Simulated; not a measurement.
**HfB: distorted cells**

The calculation used DFT PBEsol, scalar-relativistic, plane waves, PAW.

Cutoff 420 eV; k points 14×14×14 on the computed 2-atom cell (Γ-centred); Gaussian smearing, width 0.10 eV; no spin polarisation.

Reference cell:

```
CELL_PARAMETERS angstrom
0.00000 2.31000 2.31000
2.31000 0.00000 2.31000
2.31000 2.31000 0.00000
ATOMIC_POSITIONS crystal
Hf 0.50000 0.50000 0.50000
B 0.00000 0.00000 0.00000
```

Each variant moves atoms of this cell by the vectors given, if any (Å), and then applies a symmetric strain (tensor components, Cartesian axes). The reference cell isn't relaxed at this level. Energies are per atom at zero smearing, counted from the lowest variant. Pressure is positive in compression.

1. strain (xx yy zz yz xz xy, %) 1.58 4.13 -1.65 0.18 0.74 0.09; moves: Hf1 (-0.008, 0.027, -0.009); B2 (0.008, -0.027, 0.009)
2. no strain; moves: B2 (0.090, 0.000, 0.000)
3. strain (xx yy zz yz xz xy, %) -4.31 -4.31 -1.31 0.00 0.00 0.00; moves: Hf1 (0.000, 0.000, 0.060); B2 (0.000, 0.000, -0.060)

```csv
result,ΔE (meV/atom),P (GPa),largest force (eV/Å)
A,357.5,56.60,1.43
B,42.3,23.96,1.04
C,0.0,14.68,0.51
```

(1) Which variant gave which result?

Spin–orbit coupling is left out, which can shift energies with elements as heavy as these.

## Answers

(1) A is 3, B is 2, C is 1. The pressure falls as the cell grows: from the smallest volume to the largest the variants are 3, 2, 1.

Cost: 3 timed runs behind this (PBEsol single point; inputs of 2 atoms) needed 11 to 75 s of wall time each, on one thread (processor not recorded). Launch command: `dft run input.yaml --threads 1 --pin off --max-ram 1331MiB --backend cpu --events-out ev --progress --plain --runs-dir out`. The program was a development build.
